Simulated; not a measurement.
Theory: DFT PBE, scalar-relativistic, plane waves, PAW. Settings: cutoff 420 eV, Γ-centred meshes spaced at most about 0.3 Å⁻¹, and about 0.25 Å⁻¹ or finer for metals (2π included), Gaussian smearing. No spin polarisation.

All energies are static (0 K, no zero-point motion).

Question: Which of these relaxed structures of Ta3Sb is the lowest in energy?
A.

```
Ta Sb
1.0
    -2.05544    2.05544    4.47024
     2.05544   -2.05544    4.47024
     2.05544    2.05544   -4.47024
Ta Sb
3 1
Cartesian
  0.0000 0.0000 4.4702
  2.0554 0.0000 2.2351
  0.0000 2.0554 2.2351
  0.0000 0.0000 0.0000
```

B.

```
Ta Sb
1.0
     0.00000    3.35301    3.35301
     3.35301    0.00000    3.35301
     3.35301    3.35301    0.00000
Ta Sb
3 1
Direct
  0.50000 0.50000 0.50000
  0.25000 0.25000 0.25000
  0.75000 0.75000 0.75000
  0.00000 0.00000 0.00000
```

C.

```
Ta Sb
1.0
     4.21439    0.00000    0.00000
     0.00000    4.21439    0.00000
     0.00000    0.00000    4.21439
Ta Sb
3 1
Direct
  0.00000 0.50000 0.50000
  0.50000 0.00000 0.50000
  0.50000 0.50000 0.00000
  0.00000 0.00000 0.00000
```

Answer: C. The next of these, A, lies 77 meV/atom higher. Forms: C Cu3Au (L1_2) type, Pm-3m; A TiAl3 (D0_22) type, I4/mmm; B BiF3 (D0_3) type, Fm-3m. Counting Ta atoms around Sb (those within 1.25 times the shortest such distance or 1.15 times the sum of covalent radii, 1.27 where that leaves under three; a plus sign parts nearer from farther groups): C has Sb 12; A has Sb 12; B has Sb 8+6. All come from invented guesses. The lowest form computed isn't among them: it has the A15 type, space group Pm-3n (No. 223), 18.6 Å³/atom, is reached from a cell as deposited in COD and lies 116 meV/atom below the best shown.

Spin–orbit coupling, which can matter for Sb and Ta, is left out. Cells relaxed within their symmetry can be saddle points. Some types were kept out of the candidates beforehand, so the set may lack a known form.
